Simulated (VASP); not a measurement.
Input of a VASP 6.6.1 run:

The input INCAR:

```
PREC = Accurate
ENCUT = 520
EDIFF = 1E-7
ISMEAR = 0
SIGMA = 0.5
LREAL = False
LASPH = True
NELM = 100
ALGO = Fast
ISIF = 2
LWAVE = False
LCHARG = True
GGA = PS
LELF = True
LVHAR = True
NBANDS = 26
```

The input KPOINTS:

```
Automatic mesh
0
Gamma
  12 12 6
```

POSCAR

```
GaAs
1.0
    3.9908800000      0.0000000000      0.0000000000
   -1.9954400000      3.4562000000      0.0000000000
    0.0000000000      0.0000000000      6.5797500000
Ga As
2 2
Direct
    0.3333300000      0.6666700000      0.0000100000
    0.6666700000      0.3333300000      0.5000100000
    0.3333300000      0.6666700000      0.3739900000
    0.6666700000      0.3333300000      0.8739900000
```

Potentials or basis: VASP PAW PBE potentials, release 64 (Ga_d, As).

Run with:

```bash
$ cat potpaw_PBE.64/Ga_d/POTCAR potpaw_PBE.64/As/POTCAR > POTCAR
$ mpirun -np 1 vasp_std > vasp.out
```

Task: Estimate the pressure.

Result: 0.0 GPa.

Task: What does it give for the band gap on the k mesh?

Result: 0.43 eV, direct.

Forces in eV/Å, atoms in the order of the input:
```
Ga   0.000  0.000  0.003
Ga   0.000  0.000  0.003
As   0.000  0.000 -0.003
As   0.000  0.000 -0.003
```

Caveat: the PAW data sets were made with another functional, which shifts forces and pressure a little. A k mesh can miss the band edges.

The PBEsol single point behind this (4 atoms in its input) needed 4.6 min of wall time on one MPI rank of AMD EPYC 9R45 (Zen 5). The host was shared with other jobs.
